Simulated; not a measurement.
Rigid (001) slab of Co, space group P6_3/mmc (No. 194):

```xyz
4
Lattice="2.4564 0.0000 0.0000 -1.2282 2.1273 0.0000 0.0000 0.0000 22.9541" Properties=species:S:1:pos:R:3 pbc="T T T"
Co    1.2282    0.7091    8.5000
Co    0.0000    1.4182   10.4847
Co    1.2282    0.7091   12.5164
Co    0.0000    1.4182   14.4373
```

These are results of DFT PBEsol, scalar-relativistic, plane waves, PAW, not measurements. Plane waves to 420 eV, a k mesh through Γ of 12×12×1 on the computed 5-atom cell and Gaussian smearing (0.10 eV); collinear spin from starting moments 1.94 1.89 1.88 1.92 3 μB. The cell repeats along c with a dipole correction in the vacuum.

An adatom of N is held over the places (i/3, j/3) of the 1×1 surface cell, counted from the highest atom (Co), and only its height relaxes; one adatom per 5.2 Å². This grid misses the bridge places.

Heights over the highest slab atom in Å:

```csv
i,j=0,j=1,j=2
0,1.59,1.40,1.40
1,1.40,1.40,1.10
2,1.40,1.09,1.40
```

(1) Among these places, where is the adatom most and least stable, and how far apart in energy?

Semilocal functionals without U can misjudge the magnetic state of such a slab.

Results:

(1) Lowest at (i, j) = (1, 2); highest at (0, 0), 1.48 eV above. All energies in eV:

| i | j=0 | j=1 | j=2 |
| --- | --- | --- | --- |
| 0 | 1.48 | 1.43 | 1.43 |
| 1 | 1.43 | 1.43 | 0.00 |
| 2 | 1.43 | 0.16 | 1.43 |

Wall time of the runs, where recorded: PBEsol cell relaxation (2 atoms), 29 s on one thread; PBEsol relaxation (5 runs, 4 to 5 atoms), 65 s to 7 min each on 2 threads. They ran on various AMD EPYC and Intel Xeon processors. The times give a sense of scale, and aren't a controlled comparison. The hosts were shared, and the program was a development build.
